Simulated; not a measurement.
The system is AgI.

```
CELL_PARAMETERS angstrom
0.00000 3.08450 3.08450
3.08450 0.00000 3.08450
3.08450 3.08450 0.00000
ATOMIC_POSITIONS crystal
I 0.50000 0.50000 0.50000
Ag 0.00000 0.00000 0.00000
```

Measurements of this composition are mostly on another form, of space group No. 229.

Base run:

```yaml
Program: an electronic-structure code
Functional: PBE
Potentials_or_basis: all-electron PAW datasets made for the crystal
Cutoff: 240 eV (chosen from the basis error)
k_mesh: 6 × 6 × 6
Occupations: fermi-dirac, width 0.05 eV
Spin: no spin polarisation
```

Its results: band gap on the k mesh 0.74 eV, indirect (least direct gap 2.26 eV); pressure -0.1 GPa.

Problem. The run is repeated on the same cell with these changes: functional from PBE to HSE06; cutoff from 240 eV (chosen from the basis error) to 290 eV (chosen from the basis error). What comes out?

Solution. Band gap on the k mesh 1.88 eV, indirect (least direct gap 3.35 eV); pressure -0.2 GPa.

HSE06 gives the wider gap, since exact exchange removes part of the self-interaction.

Caveats: spin-orbit coupling is left out, which moves the levels of the heavy elements.

A k mesh can miss the band edges.

The runs don't all hold the same shells in valence.

Wall times with 2 atoms in the input: PBE single point, 3.7 s; HSE06 single point, 5.4 min. They ran on one thread of Intel Xeon 6975P-C (Granite Rapids). This isn't a like-for-like benchmark. The hosts were shared with other jobs. The program was a development build.
